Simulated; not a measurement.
Sn2Pt: the effect of functional

Sn2Pt:

```
CELL_PARAMETERS angstrom
0.00000 3.14692 3.14692
3.14692 0.00000 3.14692
3.14692 3.14692 0.00000
ATOMIC_POSITIONS crystal
Pt 0.00000 0.00000 0.00000
Sn 0.75000 0.75000 0.75000
Sn 0.25000 0.25000 0.25000
```

The cell isn't the ideal one: volume scaled by 0.94.

Alike in all runs:

| Quantity | Value |
| --- | --- |
| Program | unnamed code |
| Task | single point |
| Potentials or basis | built-in PAW |
| k mesh | 7 × 7 × 7 |
| Occupations | fermi-dirac, width 0.05 eV |
| Spin | no spin polarisation |

| functional | cutoff | pressure (GPa) |
| --- | --- | --- |
| LDA | 420 eV (not typed: the program's choice for these potentials) | 7.2 |
| PBEsol | 420 eV (not typed: the program's choice for these potentials) | ? |
| r2SCAN | 500 eV (not typed: the program's choice for these potentials) | 12.0 |

Problem. What does the run with functional PBEsol give?

Solution. Pressure 10.2 GPa.

Caveats: the PAW data sets come from PBE, with cores solved anew for the run's functional, which leaves a small shift of forces and pressure.

Runs at the PBE level aren't shown here.

Wall-clock times with 3 atoms in the input: PBEsol single point, 1.1 s; LDA single point, 1.5 s; r2SCAN single point, 3.2 s. They ran on 2 threads of Arm Neoverse V2. This isn't a like-for-like benchmark. The hosts were shared with other jobs. The program was a development build.
